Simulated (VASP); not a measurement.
# PtSe2 in VASP: settings compared, part 2 of 2

VASP 6.6.1.

## (4) Relaxation of cell and atoms, PBE

INCAR

```
SYSTEM = PtSe2
ALGO = Normal ; EDIFF = 1E-6
EDIFFG = -0.01 ; ENCUT = 600
GGA = PE ; IBRION = 2
ISIF = 3 ; ISMEAR = 0
LASPH = .TRUE. ; LATTICE_CONSTRAINTS = .TRUE. .TRUE. .FALSE.
LCHARG = .FALSE. ; LREAL = .FALSE.
LWAVE = .FALSE. ; NELM = 80
NSW = 90 ; PREC = Accurate
SIGMA = 0.03
```

KPOINTS

```
k-points
0
G
  9 9 1
  0 0 0
```

POSCAR

```
PtSe2
1.0
    3.7240000000      0.0000000000      0.0000000000
   -1.8620000000      3.2250786000      0.0000000000
    0.0000000000      0.0000000000     25.5930000000
Se Pt
4 2
Direct
    0.6666666700      0.3333333300      0.3516586600
    0.3333333300      0.6666666700      0.4505528900
    0.6666666700      0.3333333300      0.5494471100
    0.3333333300      0.6666666700      0.6483413400
    0.0000000000      0.0000000000      0.4011057700
    0.0000000000      0.0000000000      0.5988942300
```

Potentials or basis: VASP PAW PBE potentials, release 64 (Se, Pt).

Command:

```bash
> cat potpaw_PBE.64/Se/POTCAR potpaw_PBE.64/Pt/POTCAR > POTCAR
> mpirun -np 1 vasp_std > vasp.out
```

OUTCAR:

```text
SYSTEM = PtSe2
   EDIFF = 1E-6
   EDIFFG = -0.01
   ENCUT = 600
   GGA = PE
   IBRION = 2
   ISIF = 3
   ISMEAR = 0
   LASPH = .TRUE.
   LREAL = .FALSE.
   NELM = 80
   NSW = 90
   PREC = Accurate

 ion  position               nearest neighbor table
   1  0.667  0.333  0.352-   5 2.49   5 2.49   5 2.49
   2  0.333  0.667  0.451-   5 2.49   5 2.49   5 2.49
   3  0.667  0.333  0.549-   6 2.49   6 2.49   6 2.49
   4  0.333  0.667  0.648-   6 2.49   6 2.49   6 2.49
   5  0.000  0.000  0.401-   1 2.49   1 2.49   1 2.49   2 2.49   2 2.49   2 2.49
   6  0.000  0.000  0.599-   4 2.49   4 2.49   4 2.49   3 2.49   3 2.49   3 2.49

  LATTYP: Found a hexagonal cell.
 ALAT       =     3.7240000000
 C/A-ratio  =     6.8724489796

  Lattice vectors:

 A1 = (   3.7240000000,   0.0000000000,   0.0000000000)
 A2 = (  -1.8620000000,   3.2250786000,   0.0000000000)
 A3 = (   0.0000000000,   0.0000000000,  25.5930000000)

Analysis of symmetry for initial positions (statically):
=====================================================================
 Subroutine PRICEL returns:
 Original cell was already a primitive cell.

 Routine SETGRP: Setting up the symmetry group for a
 hexagonal supercell.

[... 167 lines left out ...]

  FORCE on cell =-STRESS in cart. coord.  units (eV):
  Direction    XX          YY          ZZ          XY          YZ          ZX
  --------------------------------------------------------------------------------------
  -------------------------------------------------------------------------------------
  Total        4.8619520      4.8619520      4.0419452      0.0000000      0.0000000     -0.0000000
  in kB       25.3425362     25.3425361     21.0683164      0.0000000      0.0000000     -0.0000000
  external PRESSURE =      23.9177963 kB  Pullay stress =       0.0000000 kB
[... 101 lines left out ...]
  FREE ENERGIE OF THE ION-ELECTRON SYSTEM (eV)
  ---------------------------------------------------
  free  energy   TOTEN  =       -28.5346356376 eV

  energy  without entropy=      -28.5346356376  energy(sigma->0) =      -28.53463564

[... ionic steps 4 to 64 ...]

--------------------------------------- Ionic step       65  -------------------------------------------

 number of electron      44.0000009 magnetization

------------------------ aborting loop because EDIFF is reached ----------------------------------------
[... 75 lines left out ...]
--------------------------------------- Ionic step       67  -------------------------------------------

 number of electron      44.0000007 magnetization

 Free energy of the ion-electron system (eV)
  ---------------------------------------------------
  ext. energy  EPLUGINS =         0.00000000
  ---------------------------------------------------
  free energy    TOTEN  =       -28.59747837 eV

  energy without entropy =      -28.59747837  energy(sigma->0) =      -28.59747837

 E-fermi :  -0.9265     XC(G=0):  -4.8292

 val. band max:       -1.0870698385   @ k =   0.1111   0.1111   0.0000
 cond. band min:      -0.1542809826   @ k =   0.2222   0.0000   0.0000
 fundamental gap:      0.9327888559
 Fermi energy:        -0.9265065892

 k-point     1 :       0.0000    0.0000    0.0000
  band No.  band energies     occupation
      1     -15.3447      2.00000
      2     -15.2910      2.00000
      3     -13.5977      2.00000
      4     -13.4917      2.00000
      5      -6.5314      2.00000
      6      -6.4200      2.00000
[... 370 lines left out ...]
  FREE ENERGIE OF THE ION-ELECTRON SYSTEM (eV)
  ---------------------------------------------------
  free  energy   TOTEN  =       -28.5974783735 eV

  energy  without entropy=      -28.5974783735  energy(sigma->0) =      -28.59747837

 reached required accuracy - stopping structural energy minimisation
```

OSZICAR:

```text
N       E                     dE             d eps       ncg     rms          rms(c)
DAV:   1     0.350121978132E+03    0.35012E+03   -0.18060E+04   624   0.149E+03
DAV:   2     0.688814606037E+01   -0.34323E+03   -0.33400E+03   892   0.251E+02
DAV:   3    -0.289620126947E+02   -0.35850E+02   -0.34928E+02   772   0.863E+01
[... 565 lines left out ...]
DAV:   1    -0.285974553172E+02   -0.56734E-04   -0.48642E-02   624   0.112E+00    0.894E-02
DAV:   2    -0.285974975836E+02   -0.42266E-04   -0.19386E-03   688   0.270E-01    0.362E-02
DAV:   3    -0.285974838178E+02    0.13766E-04   -0.71100E-05   706   0.620E-02    0.215E-02
DAV:   4    -0.285974786443E+02    0.51735E-05   -0.21407E-05   638   0.267E-02    0.125E-02
DAV:   5    -0.285974783735E+02    0.27079E-06   -0.47667E-06   600   0.102E-02
  67 F= -.28597478E+02 E0= -.28597478E+02  d E =-.124844E-03
```

CONTCAR:

```text
PtSe2
   1.00000000000000
     3.7520498216919553    0.0000000000000011    0.0000000000000000
    -1.8760249108459774    3.2493704580840341    0.0000000000000000
     0.0000000000000000    0.0000000000000000   25.5930000000000000
  Se              Pt
     4     2
Direct
     0.6666666699999979    0.3333333300000021    0.3306889057036371
     0.3333333300000021    0.6666666699999979    0.4326945682647818
     0.6666666699999979    0.3333333300000021    0.5673054317352183
     0.3333333300000021    0.6666666699999979    0.6693110942963627
     0.0000000000000000    0.0000000000000000    0.3818078996615457
     0.0000000000000000    0.0000000000000000    0.6181921003384541

  0.00000000E+00  0.00000000E+00  0.00000000E+00
  0.00000000E+00  0.00000000E+00  0.00000000E+00
  0.00000000E+00  0.00000000E+00  0.00000000E+00
  0.00000000E+00  0.00000000E+00  0.00000000E+00
  0.00000000E+00  0.00000000E+00  0.00000000E+00
  0.00000000E+00  0.00000000E+00  0.00000000E+00
```

Wall time 45 min (1 thread of Intel Xeon 6975P-C (Granite Rapids), shared host); peak memory 0.57 GiB.

What came out:

```
Free energy                            : -28.5975 eV
Relaxed volume                         : 52.00 Å³/atom
Relaxed cell                           : a = 3.752 Å, b = 3.752 Å, c = 25.593 Å, α = 90.00°, β = 90.00°, γ = 120.00°
Space group after relaxing (to 0.05 Å) : P-3m1 (No. 164)
Energy gained by relaxing              : 26.7 meV/atom
Ionic steps                            : 67
Largest force after relaxing           : 0.010 eV/Å
Band gap on the k mesh                 : 0.93 eV, indirect (least direct gap 1.12 eV)
```

Forces in eV/Å, atoms in the order of the input:
```
Se   0.000  0.000 -0.006
Se   0.000  0.000  0.002
Se   0.000  0.000 -0.002
Se   0.000  0.000  0.006
Pt   0.000  0.000 -0.010
Pt   0.000  0.000  0.010
```

Step by step:
| step | energy change (eV) | largest force (eV/Å) | pressure (GPa) | volume (Å³) |
| --- | --- | --- | --- | --- |
| 1 | 0.0000 | 0.7721 | 2.39 | 307.38 |
| 3 | -0.0971 | 0.1183 | 0.11 | 318.15 |
| 5 | -0.0984 | 0.0920 | 0.16 | 317.57 |
| 7 | -0.1003 | 0.1273 | 0.15 | 316.94 |
| 9 | -0.1043 | 0.1865 | -0.08 | 316.00 |
| 11 | -0.1066 | 0.1790 | 0.05 | 314.68 |
| 13 | -0.1086 | 0.1632 | 0.26 | 312.61 |
| 15 | -0.1165 | 0.1277 | 0.22 | 311.70 |
| 17 | -0.1290 | 0.1564 | -0.09 | 312.47 |
| 19 | -0.1347 | 0.1888 | -0.23 | 314.29 |
| 21 | -0.1413 | 0.0934 | 0.10 | 314.26 |
| 23 | -0.1422 | 0.0384 | 0.05 | 314.53 |
| 25 | -0.1424 | 0.0394 | 0.03 | 314.49 |
| 27 | -0.1432 | 0.0800 | -0.03 | 313.55 |
| 29 | -0.1435 | 0.0671 | 0.03 | 313.04 |
| 31 | -0.1438 | 0.0485 | 0.09 | 312.61 |
| 33 | -0.1455 | 0.1015 | 0.06 | 312.91 |
| 35 | -0.1459 | 0.1682 | 0.05 | 313.13 |
| 37 | -0.1469 | 0.1483 | 0.02 | 313.30 |
| 39 | -0.1501 | 0.0660 | -0.04 | 314.07 |
| 41 | -0.1523 | 0.0829 | -0.02 | 314.66 |
| 43 | -0.1527 | 0.1671 | 0.22 | 313.51 |
| 45 | -0.1538 | 0.1119 | 0.12 | 313.79 |
| 47 | -0.1548 | 0.2414 | 0.11 | 312.18 |
| 49 | -0.1571 | 0.1020 | 0.03 | 312.90 |
| 51 | -0.1579 | 0.0694 | -0.13 | 312.95 |
| 53 | -0.1590 | 0.0427 | 0.00 | 311.72 |
| 55 | -0.1593 | 0.0177 | 0.09 | 311.52 |
| 57 | -0.1595 | 0.0284 | 0.06 | 311.80 |
| 59 | -0.1596 | 0.0473 | 0.02 | 312.36 |
| 61 | -0.1598 | 0.0124 | -0.01 | 312.58 |
| 63 | -0.1598 | 0.0248 | 0.03 | 312.33 |
| 65 | -0.1598 | 0.0268 | 0.03 | 312.29 |
| 67 | -0.1600 | 0.0095 | 0.03 | 312.02 |

Final structure:
```
CELL_PARAMETERS angstrom
3.75205 0.00000 0.00000
-1.87602 3.24937 0.00000
0.00000 0.00000 25.59300
ATOMIC_POSITIONS crystal
Se 0.66667 0.33333 0.33069
Se 0.33333 0.66667 0.43269
Se 0.66667 0.33333 0.56731
Se 0.33333 0.66667 0.66931
Pt 0.00000 0.00000 0.38181
Pt 0.00000 0.00000 0.61819
```

Caveat: spin-orbit coupling is left out, which moves the levels of the heavy elements; without dispersion, layers of such crystals drift apart on relaxing, which shifts levels and gaps; volumes and pressures include the vacuum. PBE usually gives volumes a little too large and moduli too small.
